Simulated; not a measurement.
The following input was run with an electronic-structure code.

```yaml
crystal:
  lattice:
    - [1.9302656128, -4.934254551, 0.0]
    - [1.9302656128, 4.934254551, 0.0]
    - [0.0, 0.0, 5.4926212219]
  atoms:
    - { symbol: "Y", position: [0.6964632937, 0.3035367063, 0.75] }
    - { symbol: "Y", position: [0.3035367063, 0.6964632937, 0.25] }
    - { symbol: Al, position: [0.0, 0.0, 0.5] }
    - { symbol: Al, position: [0.0, 0.0, 0.0] }
    - { symbol: Si, position: [0.4015093577, 0.5984906423, 0.75] }
    - { symbol: Si, position: [0.5984906423, 0.4015093577, 0.25] }
basis:
  ecutwfc: 420
kpoints:
  mp_grid: { grid: [10, 10, 6] }
hamiltonian:
  xc: pbesol
scf:
  occupations: { method: gaussian, width: 0.1 }
output:
  forces: true
  stress: true
  eigenvalues: true
relax:
  adjacent_minimum: "off"
  f_tol: 0.01
  max_steps: 30
  cell: { stress_tol: 0.1, fix: [volume] }
```

Run as
```bash
dft run input.yaml --threads 1 --pin off --max-ram 2560MiB --backend cpu --events-out ev --progress --plain --runs-dir out
```

Level of theory: DFT PBEsol, scalar-relativistic, plane waves, PAW.

Abridged output:

```
Pseudopotentials: kind: paw
Pseudopotential: Y, paw, valence charge 11, recommended cutoff 420 eV (normal)
Pseudopotential: Al, paw, valence charge 3, recommended cutoff 420 eV (normal)
Pseudopotential: Si, paw, valence charge 4, recommended cutoff 420 eV (normal)
Functional definition: PBEsol
Crystal: 6 atoms, lattice volume = 104.628 Å³
Basis set: ecut = 420 eV, 2049 PW (Γ), exchange–correlation on 72×72×80 points (8 copies of the dense FFT grid, shifted against one another)
Bands: 24, of which v1, the nominal top of the filled ones, is band 18 counted from 1 (17 counted from 0)
Symmetry: 8 space group operations
Space group: Cmcm (ITA 63), of the structure as read, at distance tolerance 4.7e-5 Å
k-points: 124 of 600
Initial density: superposition of atomic densities (neutral atoms: chi_scale 0, normalization atom), corrected by the library's trained network
Initial wavefunctions: pseudopotential atomic-orbital guess
Functional: x = pbesol(κ = 0.804, μ = 0.12345679), c = pbesol(β = 0.046)
SCF iter   1: F=—  HF=-9886.046641 eV  |F-HF|=—  |Δ(HF+E_count)|=         —  Δρ=2.76e-3  dr2=5.56e-3  ethr=1.77e-3  ⟨swp⟩=6.2  Hψ=15602  notcnv=0
SCF iter   2: F=—  HF=-9886.046087 eV  |F-HF|=—  |Δ(HF+E_count)|=   5.54e-4  Δρ=1.65e-3  dr2=2.11e-3  ethr=1.54e-5  ⟨swp⟩=1.5  Hψ=4175  notcnv=0
SCF iter   3: F=—  HF=-9886.045899 eV  |F-HF|=—  |Δ(HF+E_count)|=   1.88e-4  Δρ=1.80e-4  dr2=5.83e-5  ethr=5.86e-6  ⟨swp⟩=2.1  Hψ=3858  notcnv=0
SCF iter   4: F=—  HF=-9886.045919 eV  |F-HF|=—  |Δ(HF+E_count)|=   1.98e-5  Δρ=1.00e-4  dr2=1.69e-5  ethr=1.62e-7  ⟨swp⟩=1.8  Hψ=3269  notcnv=0
SCF iter   5: F=—  HF=-9886.045915 eV  |F-HF|=—  |Δ(HF+E_count)|=   3.84e-6  Δρ=9.51e-6  dr2=1.19e-7  ethr=4.69e-8  ⟨swp⟩=2.0  Hψ=3702  notcnv=0
SCF iter   6: F=-9886.045915 eV  HF=-9886.045915 eV  |F-HF|=1.60e-9  |Δ(HF+E_count)|=   1.01e-8  Δρ=2.45e-6  dr2=6.18e-9  ethr=2.78e-10  ⟨swp⟩=7.9  Hψ=12587  notcnv=0
SCF 1 converged in 6 iterations: F = -9886.045915 eV  dr2 = 6.18e-9
relax step   1: F+E_penalty+E_count = -9886.04591543 eV  Δ(F+E_penalty+E_count) = +0.000e0 eV  max|allowed force component| = 3.098e-2 eV/Å  Δτ_max = 0.0000 Å  P = +10.765 GPa  Ω = 104.628 Å³  fix = [volume]  reactions: volume +10.765 GPa (6 SCF iters, dr2 threshold 1.00e-7 eV, accepted)
Initial density: handed on by an earlier stage of this run
Initial wavefunctions: those handed on with the density
SCF iter   1: F=—  HF=-9886.046021 eV  |F-HF|=—  |Δ(HF+E_count)|=         —  Δρ=6.06e-4  dr2=1.08e-3  ethr=2.96e-6  ⟨swp⟩=2.1  Hψ=16907  notcnv=0
SCF iter   2: F=—  HF=-9886.045824 eV  |F-HF|=—  |Δ(HF+E_count)|=   1.97e-4  Δρ=3.38e-4  dr2=3.41e-4  ethr=2.96e-6  ⟨swp⟩=1.1  Hψ=2987  notcnv=0
SCF iter   3: F=—  HF=-9886.045717 eV  |F-HF|=—  |Δ(HF+E_count)|=   1.08e-4  Δρ=4.57e-5  dr2=5.94e-6  ethr=9.48e-7  ⟨swp⟩=2.0  Hψ=3893  notcnv=0
SCF iter   4: F=—  HF=-9886.045740 eV  |F-HF|=—  |Δ(HF+E_count)|=   2.33e-5  Δρ=1.19e-5  dr2=1.76e-7  ethr=1.65e-8  ⟨swp⟩=2.0  Hψ=4049  notcnv=0
SCF iter   5: F=-9886.045740 eV  HF=-9886.045740 eV  |F-HF|=9.29e-9  |Δ(HF+E_count)|=   3.78e-8  Δρ=2.29e-6  dr2=1.25e-8  ethr=1.67e-10  ⟨swp⟩=5.0  Hψ=11898  notcnv=0
SCF 2 converged in 5 iterations: F = -9886.045740 eV  dr2 = 1.25e-8
relax step   2: F+E_penalty+E_count = -9886.04574008 eV  Δ(F+E_penalty+E_count) = +1.753e-4 eV  max|allowed force component| = 5.345e-2 eV/Å  Δτ_max = 0.0106 Å  P = +10.730 GPa  Ω = 104.628 Å³  energy of the carried Pulay correction = -9.383e-18 eV  fix = [volume]  (5 SCF iters, dr2 threshold 6.00e-8 eV, rejected (line search))
SCF iter   1: F=—  HF=-9886.046179 eV  |F-HF|=—  |Δ(HF+E_count)|=         —  Δρ=3.66e-4  dr2=4.07e-4  ethr=1.10e-6  ⟨swp⟩=2.5  Hψ=16731  notcnv=0
SCF iter   2: F=—  HF=-9886.046106 eV  |F-HF|=—  |Δ(HF+E_count)|=   7.32e-5  Δρ=2.04e-4  dr2=1.29e-4  ethr=1.10e-6  ⟨swp⟩=1.1  Hψ=2985  notcnv=0
SCF iter   3: F=—  HF=-9886.046066 eV  |F-HF|=—  |Δ(HF+E_count)|=   4.03e-5  Δρ=2.70e-5  dr2=2.05e-6  ethr=3.58e-7  ⟨swp⟩=2.0  Hψ=3900  notcnv=0
SCF iter   4: F=—  HF=-9886.046091 eV  |F-HF|=—  |Δ(HF+E_count)|=   2.48e-5  Δρ=7.00e-6  dr2=6.29e-8  ethr=5.69e-9  ⟨swp⟩=2.0  Hψ=4135  notcnv=0
SCF iter   5: F=—  HF=-9886.046091 eV  |F-HF|=—  |Δ(HF+E_count)|=   1.22e-8  Δρ=1.29e-6  dr2=3.80e-9  ethr=1.75e-10  ⟨swp⟩=2.4  Hψ=4729  notcnv=0
SCF iter   6: F=-9886.046091 eV  HF=-9886.046091 eV  |F-HF|=2.18e-11  |Δ(HF+E_count)|=  7.77e-10  Δρ=1.93e-7  dr2=4.67e-11  ethr=1.00e-12  ⟨swp⟩=5.0  Hψ=10486  notcnv=0
SCF 3 converged in 6 iterations: F = -9886.046091 eV  dr2 = 4.67e-11
relax step   3: F+E_penalty+E_count = -9886.04609079 eV  Δ(F+E_penalty+E_count) = -1.754e-4 eV  max|allowed force component| = 1.234e-3 eV/Å  Δτ_max = 0.0043 Å  P = +10.749 GPa  Ω = 104.628 Å³  energy of the carried Pulay correction = +1.695e-15 eV  fix = [volume]  reactions: volume +10.749 GPa (6 SCF iters, accepted)
Initial wavefunctions: pseudopotential atomic-orbital guess (no wavefunctions were taken with the density)
SCF iter   1: F=—  HF=-9886.046063 eV  |F-HF|=—  |Δ(HF+E_count)|=         —  Δρ=1.35e-6  dr2=4.46e-10  ethr=2.06e-7  ⟨swp⟩=2.9  Hψ=22565  notcnv=0
SCF iter   2: F=—  HF=-9886.046089 eV  |F-HF|=—  |Δ(HF+E_count)|=   2.58e-5  Δρ=6.13e-7  dr2=5.79e-11  ethr=1.00e-12  ⟨swp⟩=4.7  Hψ=16321  notcnv=0
SCF iter   3: F=-9886.046089 eV  HF=-9886.046089 eV  |F-HF|=2.73e-11  |Δ(HF+E_count)|=  6.18e-11  Δρ=3.53e-7  dr2=2.24e-11  ethr=1.00e-12  ⟨swp⟩=2.0  Hψ=7671  notcnv=0
SCF 4 converged in 3 iterations: F = -9886.046089 eV  dr2 = 2.24e-11
SCF converged after 3 iterations
Free energy (F): -9886.046089 eV
Harris-Foulkes:  -9886.046089 eV  (|F-HF|=2.73e-11)
Internal energy: -9886.036259 eV  (E = F + TS)
E sigma→0 (E₀):  -9886.041174 eV
Entropy (-TS):   -0.009829 eV (-1.638 meV/atom)
Fermi energy:    11.278754 eV
--- Per-component energies (eV) ---
  E_band       = -103.557082
  E_kinetic    = 755.390615
  E_local      = -1188.947990  (includes V_loc(G=0)·N_el)
  E_nonlocal   = 177.604241
  E_hartree    = 417.865721
  E_xc         = -541.169867
  E_vxc        = -560.904870  (∫ρ·V_xc dr)
  E_paw        = -7455.329522  (= ΣΔE_a)
  E_vpaw       = -122.430520  (= ΣTr[D̂ρ^β])
  E_aug_tail   = 0.000013  (compensation charges beyond the density's cutoff)
  E_ewald      = -2051.848415
  E_core_change = 0.398945  (= ΣΔE_core)
  E_smearing   = -0.009829  (= −TS)
--- Forces (eV/Å), atoms counted from 1 ---
  atom   1  Y      0.00000000     0.00014716     0.00000000
  atom   2  Y      0.00000000    -0.00014716     0.00000000
  atom   3  Al     0.00000000     0.00000000     0.00000000
  atom   4  Al     0.00000000     0.00000000     0.00000000
  atom   5  Si     0.00000000    -0.00122945     0.00000000
  atom   6  Si     0.00000000     0.00122945     0.00000000
--- Stress (GPa, compression-positive) ---
       10.746640       0.000000       0.000000
        0.000000      10.748692       0.000000
        0.000000       0.000000      10.751913
  P = ⅓ Tr σ = 10.7491 GPa (107.491 kbar)
--- Band table (eV; the first three rows and the last of 124) ---
  k-point 0: bands = ["-30.3655", "-30.3020", "-10.7533", "-10.6076", "-10.5933", "-10.4779", "-10.2942", "-10.2730", "0.2008", "3.0593", "5.9899", "7.8466", "8.2513", "8.8834", "9.2119", "9.3741", "10.2375", "10.4696", "12.2730", "12.3843", "13.2182", "13.5739", "14.5865", "14.9164"]
  k-point 1: bands = ["-30.3612", "-30.3063", "-10.7449", "-10.6034", "-10.5855", "-10.4658", "-10.3067", "-10.2992", "0.3410", "2.7415", "6.2679", "7.9796", "8.3230", "8.9355", "8.9974", "9.3443", "10.1303", "10.5710", "12.1318", "12.5701", "13.3528", "13.5738", "14.0952", "14.5841"]
  k-point 2: bands = ["-30.3496", "-30.3179", "-10.7176", "-10.6328", "-10.5281", "-10.4326", "-10.3665", "-10.3407", "0.7409", "2.0627", "6.8668", "8.1926", "8.4075", "8.5486", "9.0458", "9.5039", "9.7929", "10.7306", "12.0653", "12.6682", "13.0988", "13.4465", "13.7032", "14.7270"]
  k-point 123: bands = ["-30.3333", "-30.3333", "-10.7228", "-10.7228", "-10.4320", "-10.4320", "-10.3889", "-10.3889", "1.9727", "1.9727", "5.7933", "5.7933", "9.3786", "9.3786", "9.6319", "9.6319", "10.6739", "10.6739", "12.4355", "12.4355", "12.6586", "12.6586", "14.1931", "14.1931"]
--- Relaxed structure (3 steps of the walk, 2 accepted, 1 SCFs on fresh bases) ---
  F+E_penalty+E_count = -9886.04608851 eV   max|allowed force component| = 1.229e-3 eV/Å   (the final SCF, on the basis selected at the relaxed cell)
  cell:  # Å, volume = 104.6281 Å³
    - [1.93212847, -4.93093143, 0.0]
    - [1.93212847, 4.93093143, 0.0]
    - [0.0, 0.0, 5.49102359]
  atoms:
    - { symbol: Y, position: [0.69690298, 0.30309701, 0.75] }
    - { symbol: Y, position: [0.30309701, 0.69690298, 0.24999999] }
    - { symbol: Al, position: [0.0, 0.0, 0.49999999] }
    - { symbol: Al, position: [0.0, 0.0, 0.0] }
    - { symbol: Si, position: [0.40166514, 0.59833485, 0.75] }
    - { symbol: Si, position: [0.59833485, 0.40166514, 0.24999999] }
```

The relaxation met its thresholds.

The run took 84 s on 1 thread of Arm Neoverse V1, with other jobs on the host, peak memory 0.56 GiB.